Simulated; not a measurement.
# MnI2 (P-3m1): further runs, part 2 of 2

### Step 3. Band structure, LDA, collinear spin, ferromagnetic start

The input, input.yaml:

```yaml
crystal:
  lattice:
    - [4.16, 0.0, 0.0]
    - [-2.08, 3.6026656797, 0.0]
    - [0.0, 0.0, 6.82]
  atoms:
    - { symbol: I, position: [0.6666666667, 0.3333333333, 0.75] }
    - { symbol: I, position: [0.3333333333, 0.6666666667, 0.25] }
    - { symbol: Mn, position: [0.0, 0.0, 0.0], spin: 4.0 }
kpoints:
  mp_grid: { grid: [7, 7, 4] }
  band_path:
    path:
      - [0.0, 0.0, 0.0]
      - [0.5, 0.0, 0.0]
      - [0.3333333333, 0.3333333333, 0.0]
      - [0.0, 0.0, 0.0]
      - [0.0, 0.0, 0.5]
      - [0.5, 0.0, 0.5]
      - [0.3333333333, 0.3333333333, 0.5]
      - [0.0, 0.0, 0.5]
    npoints: 12
scf:
  occupations: { method: fermi_dirac, width: 0.05 }
hamiltonian:
  xc: lda
  pseudopotentials: { kind: all_electron, lapw: { basis_error: 0.002 } }
magnetization:
  spin_polarized: true
output:
  forces: true
  stress: true
  eigenvalues: true
```

Potentials or basis: all-electron LAPW, scalar-relativistic.

On the command line:

```
dft run input.yaml --threads 4 --pin off --max-ram 12288MiB --backend cpu --events-out ev --progress --plain --runs-dir out
```

Log:

```text
Warning: RAYON_NUM_THREADS=4 ignored (pool sized by the plan → 4); use --threads N
LAPW: plane waves up to 7.065 Å⁻¹, error target 2.0e-3 eV per atom; small_component_spin mean_spin; Mn in spheres of 1.466 Å, 15 of its electrons in bands, Dirac shells []; I in spheres of 1.480 Å, 25 of its electrons in bands, Dirac shells [] (how accurate: hamiltonian.pseudopotentials.lapw.basis_error, Limitations)
Engine: dft, aarch64-unknown-linux-gnu
Pseudopotentials: kind: all_electron
Pseudopotential: I, LAPW, valence charge 25, lapw/all_electron/scalar/gaussian/I, Koelling and Harmon's equation, gaussian nucleus
Pseudopotential: Mn, LAPW, valence charge 15, lapw/all_electron/scalar/gaussian/Mn, Koelling and Harmon's equation, gaussian nucleus
Functional definition: SPW92
  exchange = slater_x
  correlation = pw_c
Crystal: 3 atoms, lattice volume = 102.212 Å³
Basis set: ecut = 190.16071022857832 eV, 603 PW (Γ), exchange–correlation at level 2
Bands: 42, of which v1, the nominal top of the filled ones, is band 33 counted from 1 (32 counted from 0)
Symmetry: 12 space group operations
Space group: P-3m1 (ITA 164), of the structure as read, at distance tolerance 4.7e-5 Å
Magnetic group: BNS 164.85 (UNI 1315), of the structure as read, at distance tolerance 4.7e-5 Å
k-points: 28 of 196
Non-local potential: I, projectors of the file, none
Non-local potential: Mn, projectors of the file, none
Initial density: superposition of atomic densities (chi_scale 0.1, normalization cell, long waves kept (reshape's long-wave potential 0.18 eV rms))
Starting moments: Σ|m| = 4 μB on 1 of 3 sites
Initial wavefunctions: plane waves of lowest kinetic energy (no species holds an atomic orbital)
Functional: x = slater, c = lda
iter 1 solved again at ethr=1.65e-4 eV; its pass at ethr=1.00e-1 eV (dr2=1.07e-1 eV) is discarded
SCF iter   1: F=—  HF=-418441.171149 eV  |F-HF|=—  |Δ(HF+E_count)|=         —  Δρ=1.14e-2 (↑1.02e-2 ↓1.14e-2)  dr2=1.08e-1  dr2_m=9.06e-2  M=5.000 μB ∫|m|=5.000 μB  β_m=0.30  ethr=1.65e-4  ⟨swp⟩=3.0  Hψ=15627  notcnv=0
Mixer restart at iter 1: flushing history
preconditioner: auto → Resta (q_TF=auto, 2.530 Å⁻¹)  ε∞=4.1  [insulator: Δε(μ)=0.881 eV  Ē_g=9.499 eV  σ=0.050 eV  W_gap=1.00  n_scr=22 (ndim 8)  ℏωp=16.8 eV  f_vac=0.143  D(μ)=0.00/eV (n_scr^D=0)  ε∞_Penn≈4.1]
spin=Collinear: Resta preconditioning applied to the charge; magnetization (m = ρ↑ − ρ↓) channel mixes plain (no charge-response kernel on spin).
SCF iter   2: F=—  HF=-418441.096002 eV  |F-HF|=—  |Δ(HF+E_count)|=   7.51e-2  Δρ=9.04e-3 (↑6.70e-3 ↓9.04e-3)  dr2=8.17e-2  dr2_m=4.57e-2  M=5.000 μB ∫|m|=5.000 μB  β_m=0.56  ethr=1.65e-4  ⟨swp⟩=2.0  Hψ=7052  notcnv=0
SCF iter   3: F=—  HF=-418441.118160 eV  |F-HF|=—  |Δ(HF+E_count)|=   2.22e-2  Δρ=2.59e-3 (↑2.14e-3 ↓2.59e-3)  dr2=7.33e-2  dr2_m=7.69e-4  M=5.000 μB ∫|m|=5.000 μB  β_m=0.44  ethr=1.26e-4  ⟨swp⟩=2.5  Hψ=7246  notcnv=0
iter 4 solved again at ethr=4.90e-6 eV; its pass at ethr=1.13e-4 eV (dr2=3.19e-3 eV) is discarded
SCF iter   4: F=—  HF=-418441.063744 eV  |F-HF|=—  |Δ(HF+E_count)|=         —  Δρ=7.67e-4 (↑7.01e-4 ↓7.67e-4)  dr2=3.19e-3  dr2_m=5.13e-5  M=5.000 μB ∫|m|=5.000 μB  β_m=0.44  ethr=4.90e-6  ⟨swp⟩=2.0  Hψ=11888  notcnv=0
Mixer restart at iter 4: flushing history
SCF iter   5: F=—  HF=-418441.064977 eV  |F-HF|=—  |Δ(HF+E_count)|=         —  Δρ=5.14e-4 (↑5.05e-4 ↓5.14e-4)  dr2=1.60e-3  dr2_m=1.79e-5  M=5.000 μB ∫|m|=5.000 μB  β_m=0.65  ethr=4.90e-6  ⟨swp⟩=2.0  Hψ=6668  notcnv=0
the basis was enlarged: its passes take 183.4 KiB over the memory plan, 4 of 4 planned eigensolver slots
SCF iter   6: F=—  HF=-418441.065687 eV  |F-HF|=—  |Δ(HF+E_count)|=   7.09e-4  Δρ=2.00e-4 (↑1.94e-4 ↓2.00e-4)  dr2=2.65e-4  dr2_m=4.31e-6  M=5.000 μB ∫|m|=5.000 μB  β_m=0.57  ethr=2.46e-6  ⟨swp⟩=2.0  Hψ=6668  notcnv=0
SCF iter   7: F=—  HF=-418441.065648 eV  |F-HF|=—  |Δ(HF+E_count)|=   3.94e-5  Δρ=8.36e-5 (↑7.20e-5 ↓8.36e-5)  dr2=7.31e-5  dr2_m=2.37e-7  M=5.000 μB ∫|m|=5.000 μB  β_m=0.63  ethr=4.08e-7  ⟨swp⟩=2.5  Hψ=6746  notcnv=0
SCF iter   8: F=—  HF=-418441.065661 eV  |F-HF|=—  |Δ(HF+E_count)|=   1.38e-5  Δρ=2.76e-5 (↑2.05e-5 ↓2.76e-5)  dr2=5.46e-6  dr2_m=2.69e-8  M=5.000 μB ∫|m|=5.000 μB  β_m=0.73  ethr=1.12e-7  ⟨swp⟩=2.0  Hψ=6668  notcnv=0
SCF iter   9: F=—  HF=-418441.065664 eV  |F-HF|=—  |Δ(HF+E_count)|=   2.69e-6  Δρ=6.70e-6 (↑5.85e-6 ↓6.70e-6)  dr2=2.62e-7  dr2_m=2.42e-9  M=5.000 μB ∫|m|=5.000 μB  β_m=0.76  ethr=8.40e-9  ⟨swp⟩=2.0  Hψ=6668  notcnv=0
SCF iter  10: F=-418441.065664 eV  HF=-418441.065664 eV  |F-HF|=5.12e-9  |Δ(HF+E_count)|=   1.08e-7  Δρ=2.69e-6 (↑2.22e-6 ↓2.69e-6)  dr2=4.18e-8  dr2_m=5.43e-10  M=5.000 μB ∫|m|=5.000 μB  ethr=4.03e-10  ⟨swp⟩=2.3  Hψ=6688  notcnv=0
SCF 1 converged in 10 iterations: F = -418441.065664 eV  dr2 = 4.18e-8
NSCF: frozen V_eff on 85 k-points
SCF converged after 10 iterations
Magnetization: 5.0000 μB (35.0000 up, 30.0000 down)
Absolute magnetization: 5.0005 μB (∫|ρ↑−ρ↓|)
Spin contamination: 0.0087 ħ² per cell (⟨S²⟩ above its minimum at these occupations)
Per-site moments (μB) at R_I (Å): [(0.13029335138218912, 1.479657814840513), (0.13029335138218912, 1.479657814840513), (4.5319635651729016, 1.4657722173809744)]
Free energy (F): -418441.065664 eV
Harris-Foulkes:  -418441.065664 eV  (|F-HF|=5.12e-9)
Internal energy: -418441.065654 eV  (E = F + TS)
E sigma→0 (E₀):  -418441.065659 eV
Entropy (-TS):   -0.000010 eV (-0.003 meV/atom)
Fermi energy:    7.979378 eV
--- Per-component energies (eV) ---
  E_band       = -3084.204769
  E_kinetic    = 441297.803828
  E_xc         = -10928.138516
  E_electrostatic = -848810.730967  (all electrons and nuclei)
  E_smearing   = -0.000010  (= −TS)
  E_closure    = 0.000000  (closes the sum)
  E_atoms      = -418426.097602  (free atoms, spherical and without spin; not in F)
  Σ components = -418441.065664   (vs F -418441.065664, Δ=0.00e0)
  Basis errors (estimates in eV, not in F): energy 8.0e-4 per atom: plane waves 7.4e-4 (4.3e-4 summed), levels above the bands 1.3e-68, relativity 2.8e-9, radial functions 6.8e-5, core shells 5.0e-10; eigenvalues (radial functions only) 3.6e-6; not estimated: angular momenta, meshes, grids; target (lapw.basis_error) 2.0e-3; muffin-tin radii Mn 1.466 Å, I 1.480 Å
--- Forces (eV/Å), atoms counted from 1 ---
  atom   1  I      0.00000000     0.00000000     0.65735702
  atom   2  I     -0.00000000    -0.00000000    -0.65735702
  atom   3  Mn     0.00000000     0.00000000     0.00000000
  max |Σ_I F_I| component: 5.26e-31 eV/Å
--- Stress (GPa, compression-positive) ---
       -3.940412       0.000000      -0.000000
        0.000000      -3.940412      -0.000000
       -0.000000      -0.000000      -3.987935
  P = ⅓ Tr σ = -3.9563 GPa (-39.563 kbar)
--- Band table (eV; the first three rows and the last of 56) ---
  k-point 0 ↑: bands = ["-166.6563", "-166.6563", "-113.8520", "-113.8520", "-113.8520", "-113.8520", "-113.8444", "-113.8444", "-73.0879", "-42.1965", "-42.1965", "-42.1857", "-36.9376", "-36.9376", "-36.9374", "-36.9374", "-36.9314", "-36.9314", "-36.9307", "-36.9307", "-36.9281", "-36.9277", "-5.4663", "-4.7563", "2.8459", "4.2705", "4.2705", "5.0484", "5.0484", "5.2423", "6.6572", "6.6572", "6.7199", "7.4164", "7.4164", "10.0158", "11.4222", "13.5893", "13.5893", "15.3789", "16.2667", "16.2667"]
  k-point 1 ↑: bands = ["-166.6563", "-166.6563", "-113.8520", "-113.8520", "-113.8520", "-113.8520", "-113.8444", "-113.8444", "-73.0879", "-42.1965", "-42.1965", "-42.1857", "-36.9376", "-36.9376", "-36.9375", "-36.9375", "-36.9313", "-36.9313", "-36.9308", "-36.9308", "-36.9280", "-36.9278", "-5.3907", "-4.8585", "3.1580", "4.2795", "4.2795", "5.0478", "5.0478", "5.2283", "6.0219", "6.5831", "6.5831", "7.4981", "7.4981", "10.6887", "11.4932", "13.4771", "13.4771", "15.0965", "15.6486", "15.8378"]
  k-point 2 ↑: bands = ["-166.6563", "-166.6563", "-113.8520", "-113.8520", "-113.8520", "-113.8520", "-113.8444", "-113.8444", "-73.0879", "-42.1965", "-42.1965", "-42.1857", "-36.9375", "-36.9375", "-36.9375", "-36.9375", "-36.9312", "-36.9312", "-36.9309", "-36.9309", "-36.9279", "-36.9279", "-5.2669", "-5.0083", "3.6268", "4.2887", "4.2887", "5.0472", "5.0472", "5.0817", "5.4084", "6.5193", "6.5193", "7.5695", "7.5695", "11.3695", "11.4987", "13.3746", "13.3746", "14.7575", "15.2053", "15.5793"]
  k-point 27 ↓: bands = ["-166.6421", "-166.6421", "-113.8362", "-113.8362", "-113.8362", "-113.8362", "-113.8289", "-113.8289", "-68.5362", "-37.7649", "-37.7648", "-37.7519", "-36.9132", "-36.9128", "-36.9127", "-36.9122", "-36.9075", "-36.9071", "-36.9070", "-36.9068", "-36.9037", "-36.9037", "-4.5234", "-4.5026", "3.7230", "4.0171", "4.4367", "4.8479", "5.8471", "5.8723", "8.8920", "8.9771", "9.0800", "9.6585", "9.8288", "12.0816", "12.8179", "13.1324", "14.4168", "15.0233", "16.0118", "16.1196"]
```

It took 20 s on 4 threads of Arm Neoverse V1, shared host; peak memory 0.51 GiB.

What came out:

```
Free energy             : -418441.0657 eV
Pressure                : -4.0 GPa
Largest force           : 0.657 eV/Å
Band gap on the k mesh  : 0.89 eV, indirect (least direct gap 1.03 eV)
Band gap along the path : 0.87 eV, indirect (least direct gap 1.01 eV)
Net moment              : 5.00 μB per cell
Absolute moment         : 5.00 μB per cell
Site moments            : I +0.13; Mn +4.53 μB
```

Forces in eV/Å, atoms in the order of the input:
```
I    0.000  0.000  0.657
I    0.000  0.000 -0.657
Mn   0.000  0.000  0.000
```

Levels at the corners of the path, in eV from the valence-band top:
Spin up:
| point | band 32 | band 33 | band 34 | band 35 | band 36 | band 37 | band 38 | band 39 |
| --- | --- | --- | --- | --- | --- | --- | --- | --- |
| Γ | -0.91 | -0.85 | -0.15 | -0.15 | 2.45 | 3.85 | 6.02 | 6.02 |
| M | -2.22 | -2.20 | -0.64 | -0.14 | 2.84 | 4.36 | 5.18 | 6.06 |
| K | -1.95 | -1.95 | -1.04 | -1.04 | 2.74 | 6.51 | 6.51 | 6.88 |
| Γ | -0.91 | -0.85 | -0.15 | -0.15 | 2.45 | 3.85 | 6.02 | 6.02 |
| A | -1.05 | -1.05 | 0.00 | 0.00 | 3.80 | 3.93 | 5.81 | 5.81 |
| L | -1.97 | -1.96 | -0.44 | -0.42 | 2.48 | 4.14 | 5.13 | 5.98 |
| H | -2.14 | -2.14 | -0.34 | -0.34 | 3.75 | 4.84 | 4.84 | 6.31 |
| A | -1.05 | -1.05 | 0.00 | 0.00 | 3.80 | 3.93 | 5.81 | 5.81 |
Spin down:
```tsv
point	band 26	band 27	band 28	band 29	band 30	band 31	band 32	band 33	band 34	band 35
Γ	-1.74	-1.74	-0.75	-0.75	-0.70	1.16	1.16	1.22	2.11	2.11
M	-3.36	-2.63	-2.08	-2.00	-1.72	0.87	1.50	1.54	2.13	2.26
K	-3.09	-3.09	-2.48	-2.28	-2.28	1.33	1.53	1.53	1.91	1.91
Γ	-1.74	-1.74	-0.75	-0.75	-0.70	1.16	1.16	1.22	2.11	2.11
A	-2.35	-1.66	-1.66	-0.89	-0.89	1.15	1.15	1.25	2.23	2.23
L	-3.85	-2.01	-1.94	-1.75	-1.75	0.88	1.50	1.54	2.08	2.32
H	-3.49	-3.49	-2.90	-1.70	-1.70	1.36	1.46	1.46	2.20	2.20
A	-2.35	-1.66	-1.66	-0.89	-0.89	1.15	1.15	1.25	2.23	2.23
```

Caveat: spin-orbit coupling is left out, which moves the levels of the heavy elements; the cell's inner coordinates are idealised or old, which leaves forces on the atoms.
